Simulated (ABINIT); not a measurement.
BaF2 (Frankdicksonite):

```
CELL_PARAMETERS angstrom
0.00000 3.10005 3.10005
3.10005 0.00000 3.10005
3.10005 3.10005 0.00000
ATOMIC_POSITIONS crystal
Ba 0.00000 0.00000 0.00000
F 0.75000 0.75000 0.75000
F 0.25000 0.25000 0.25000
```

Base run:

```yaml
Program: ABINIT 10.8.3 (patched build)
Functional: revPBE
Potentials_or_basis: JTH PAW PBE v2.0
Cutoff: 626 eV
k_mesh: 8 × 8 × 8
Occupations: fermi-dirac, width 0.05 eV
Spin: no spin polarisation
```

Its results: band gap on the k mesh 7.06 eV, indirect (least direct gap 7.14 eV); pressure 4.2 GPa.

Problem. After a change of settings the same cell gave: band gap on the k mesh 6.64 eV, indirect (least direct gap 6.73 eV); pressure 3.2 GPa. Which change was it?
A. functional from revPBE to AM05
B. functional from revPBE to rPW86PBE
C. functional from revPBE to PBEsol; k mesh from 8 × 8 × 8 to 10 × 10 × 10
D. functional from revPBE to PBEsol; potentials or basis from JTH PAW PBE v2.0 to PseudoDojo NC SR PBEsol v0.4.1 standard; cutoff from 626 eV to 1143 eV

Solution. B.

Caveats: this set's barium file shifts pressures by 1.5 GPa and gaps by 0.1 eV against other sets; the PAW data sets were made with another functional, which shifts forces and pressure a little; spin-orbit coupling is left out, which moves the levels of the heavy elements.

Runs at the PBE level aren't shown here.

Run times: 6 timed runs behind this (inputs of 3 atoms) took 54 s to 3.9 min of wall time each (median 98 s), on one thread of Arm Neoverse V2. For example: PBEsol single point, 54 s; rPW86PBE band structure, 81 s; AM05 band structure, 90 s; revPBE band structure, 1.8 min; PBEsol band structure, 3.9 min. Launch command: `abinit run.abi > log 2>&1`. This isn't a like-for-like benchmark. The hosts were shared, so the times are rough.
